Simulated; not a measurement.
**A run on InP₃ that went wrong**

The input below was meant for crystalline InP₃, with PBE, plane waves and PAW.

```yaml
crystal:
  lattice:
    - [3.7244993001, 2.1503406735, 3.295]
    - [-3.7244993001, 2.1503406735, 3.295]
    - [0.0, -4.300681347, 3.295]
  atoms:
    - { symbol: In, position: [0.2755, 0.2755, 0.2755] }
    - { symbol: In, position: [0.7245, 0.7245, 0.7245] }
    - { symbol: P, position: [0.7963, 0.2414, 0.7963] }
    - { symbol: P, position: [0.7963, 0.7963, 0.2414] }
    - { symbol: P, position: [0.2414, 0.7963, 0.7963] }
    - { symbol: P, position: [0.2037, 0.7586, 0.2037] }
    - { symbol: P, position: [0.7586, 0.2037, 0.2037] }
    - { symbol: P, position: [0.2037, 0.2037, 0.7586] }
basis:
  ecutwfc: 420
kpoints:
  mp_grid: { grid: [6, 6, 6] }
hamiltonian:
  xc: pbe
  functional: pbe
scf:
  occupations: { method: gaussian, width: 0.1 }
output:
  forces: true
  stress: true
  eigenvalues: true
```

Command:

```bash
dft run input.yaml --threads 2 --pin off --max-ram 5120MiB --backend cpu --events-out ev --progress --plain --runs-dir out
```

The program printed:

```text
Error: YAML parse error: error: line 21 column 3: unknown field `functional`, expected one of xc, dispersion, noncollinear_xc, pseudopotentials, hubbard, deformation_potential_offset, integrals
  --> <input>:21:3
   |
19 | hamiltonian:
20 |   xc: pbe
21 |   functional: pbe
   |   ^ unknown field `functional`, expected one of xc, dispersion, noncollinear_xc, pseudopotentials, hubbard, deformation_potential_offset, integrals
22 | scf:
23 |   occupations: { method: gaussian, width: 0.1 }
   |
```

Problem. What is the cause?
A. A cutoff meant in rydberg typed as eV
B. A key that the program doesn't know
C. A relaxation cut at too few steps
D. Starting moments without spin polarisation
E. Cartesian positions typed as fractional ones

Solution. B. The parser takes only the keys that it knows. The cure is the key removed, its setting being given under the right name.

The change to the input:

```diff
 hamiltonian:
-  functional: pbe
```

Result of the mended run: a pressure of 3.09 GPa, no gap.

The mended run took 26 s on 2 threads of AMD EPYC (Zen 3), with other jobs on the host, peak memory 0.52 GiB.